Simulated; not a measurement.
This script for densities of the highest filled and lowest empty bands of AlN, space group F-43m with the program through its Python package holds a mistake.

The script, `partial_aln.py`:
```python
"""Where the band-edge states of AlN lie."""

from dataclasses import dataclass
import itertools

import dft
import numpy as np


@dataclass
class RunConfig:
    functional: str = "PBE"
    kmesh: tuple[int, ...] = (7, 7, 7)
    cutoff_ev: int = 550
    filling: str = "fixed"


cfg = RunConfig()


def main() -> None:
    lattice = dft.Lattice.of(
        [0.0, 2.183994, 2.183994],
        [2.183994, 0.0, 2.183994],
        [2.183994, 2.183994, 0.0],
    )
    sites = [
        ("Al", [0.0, 0.0, 0.0]),
        ("N", [0.75, 0.75, 0.75]),
    ]
    cell = dft.Crystal(lattice=lattice)
    for symbol, position in sites:
        cell = cell.atom(symbol, position)

    model = (
        cell
        .functional(cfg.functional)
        .kpoints(*cfg.kmesh, center="gamma")
        .basis(cfg.cutoff_ev)
        .occupations(cfg.filling)
        .band_densities([("v3", "v1"), ("c1", "c1")])
    )
    result = model.run()
    rep = result.report
    # share of each window within a sphere about each atom, summed on the grid
    cell = np.asarray(result.lattice.cell_ang)
    for names, window in zip([("v3", "v1"), ("c1", "c1")], result.band_densities().windows):
        density = window.outcome.density
        rho = density.channels[0].density_e_per_ang3
        axes = density.fft_grid_basis @ cell
        points = np.stack(np.meshgrid(*(np.arange(n) / n for n in rho.shape), indexing="ij"), axis=-1)
        print("bands", names, "electrons", np.round(window.outcome.n_electrons, 3), "peak", round(float(rho.max()), 3), "e/A^3")
        for index, site in enumerate(result.lattice.sites):
            offset = points - np.asarray(site.position_ang) @ np.linalg.inv(axes)
            offset -= np.round(offset)
            distance = np.min([np.linalg.norm((offset + image) @ axes, axis=-1) for image in itertools.product((-1, 0, 1), repeat=3)], axis=0)
            print(f"   {index} {site.symbol:2s} {100 * rho[distance < 0.8].sum() / rho.sum():5.1f} % within 0.8 A")


if __name__ == "__main__":
    main()
```

```console
$ python partial_aln.py
Traceback (most recent call last):
  File "partial_aln.py", line 61, in <module>
    main()
    ~~~~^^
  File "partial_aln.py", line 37, in main
    .functional(cfg.functional)
     ^^^^^^^^^^
AttributeError: 'Crystal' object has no attribute 'functional'
```

Why does it end like this?

The fault: settings are called on the crystal, without .calculation(). The correction:

```diff
--- before
+++ after
@@ -35,3 +35,3 @@
     model = (
-        cell
+        cell.calculation()
         .functional(cfg.functional)
```

With that change:

```console
$ python partial_aln.py
bands ('v3', 'v1') electrons [6.] peak 2.52 e/A^3
   0 Al   4.5 % within 0.8 A
   1 N   44.7 % within 0.8 A
bands ('c1', 'c1') electrons [2.] peak 0.604 e/A^3
   0 Al   5.4 % within 0.8 A
   1 N   23.2 % within 0.8 A
```

What to keep in mind:
- The structure comes from a database of computed cells and needn't be a stable or known phase.
- The windows are summed over all k-points with every state counted as full, the empty ones too; where a window cuts a degenerate level its bands share the weight. Values near the nuclei depend on the potentials. Spheres that overlap count density twice, so shares are no populations.
- It ran for 1.3 s on 1 thread of Arm Neoverse V1 (shared host), peak memory 0.32 GiB.

(Lines on the test bed's own set-up are left out of the output.)
